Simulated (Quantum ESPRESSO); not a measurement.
The system is MnSe.

```
Se Mn
1.0
     0.00000    2.73429    2.73429
     2.73429    0.00000    2.73429
     2.73429    2.73429    0.00000
Se Mn
1 1
Direct
  0.50000 0.50000 0.50000
  0.00000 0.00000 0.00000
```

The cell is a database's computed one.

```yaml
Program: Quantum ESPRESSO 7.5
Task: single point
Functional: PBE
Potentials_or_basis: SSSP 1.3 efficiency PBE
Cutoff: 884 eV
Density_cutoff: 10612 eV
k_mesh: 8 × 8 × 8
Occupations: fermi-dirac, width 0.05 eV
Spin: collinear spin, ferromagnetic start
Starting_moments: "[0.0, 4.0] μB"
```

On this cell: pressure -2.4 GPa; largest force zero by symmetry; net moment 4.72 μB per cell; site moments Se +0.10; Mn +4.29 μB; band gap on the k mesh none (metal or under the smearing width).

The same run follows on a disturbed copy (atoms moved at random, drawn with an rms of 0.05 Å):

```
Se Mn
1.0
     0.00000    2.73429    2.73429
     2.73429    0.00000    2.73429
     2.73429    2.73429    0.00000
Se Mn
1 1
Direct
  0.49184 0.49305 0.52051
  0.00102 0.01316 0.98315
```

Question: What does the disturbed cell give?

Answer: The energy (extrapolated to zero smearing) moves by +8.0 meV/atom; pressure -2.0 GPa; largest force 0.263 eV/Å; net moment 4.72 μB per cell; site moments Se +0.10; Mn +4.25 μB; band gap on the k mesh none (metal or under the smearing width).

Forces in eV/Å, atoms in the order of the input:
```
Se  -0.100 -0.169  0.176
Mn   0.100  0.169 -0.176
```

Stress tensor (GPa, compression positive):
```
-2.19 -0.02  0.02
-0.02 -1.86  0.03
 0.02  0.03 -1.82
```

Caveats: a cell with one magnetic atom can't hold antiferromagnetic order, which such compounds often take; semilocal functionals often make such compounds metallic where correlation or magnetic order opens a gap, which also shifts bond lengths.

Time and hardware: of two timed runs behind this (PBE single point; inputs of 2 atoms), the shorter took 78 s of wall time and the longer 7.8 min, on one thread of Arm Neoverse V2. Launch command: `OMP_NUM_THREADS=1 pw.x -in pw.in > pw.out`. The hosts were shared with other jobs, which can slow a run.
